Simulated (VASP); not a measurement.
A run of VASP 6.6.1:

File INCAR:

```
ALGO = Fast ; EDIFF = 1E-6
ENCUT = 520 ; GGA = PE
ISIF = 2 ; ISMEAR = -1
LASPH = T ; LCHARG = T
LELF = T ; LREAL = F
LVHAR = T ; LWAVE = F
NBANDS = 11 ; NELM = 100
PREC = Accurate ; SIGMA = 0.03
```

KPOINTS

```
k-points
0
Gamma
  11 11 11
```

POSCAR

```
BeTe
1.0
   -0.0415500000      2.7700000000      2.7700000000
    2.7700000000     -0.0415500000      2.7700000000
    2.7284500000      2.7284500000      0.0000000000
Be Te
1 1
Direct
    0.0000000000      0.0000000000      0.0000000000
    0.7500000000      0.7500000000      0.7500000000
```

Potentials or basis: VASP PAW PBE potentials, release 64 (Be, Te).

Run with:

```bash
$ cat potpaw_PBE.64/Be/POTCAR potpaw_PBE.64/Te/POTCAR > POTCAR
$ mpirun -np 1 vasp_std > vasp.out
```

Hardware: 1 thread of Intel(R) Xeon(R) 6975P-C (Granite Rapids), on a shared host.

Task: Estimate the wall time of this run.

Result: It took 44 s on 1 thread of Intel(R) Xeon(R) 6975P-C (Granite Rapids), with other jobs on the host, peak memory 0.24 GiB. Counts: scf iterations 12, k points 216.
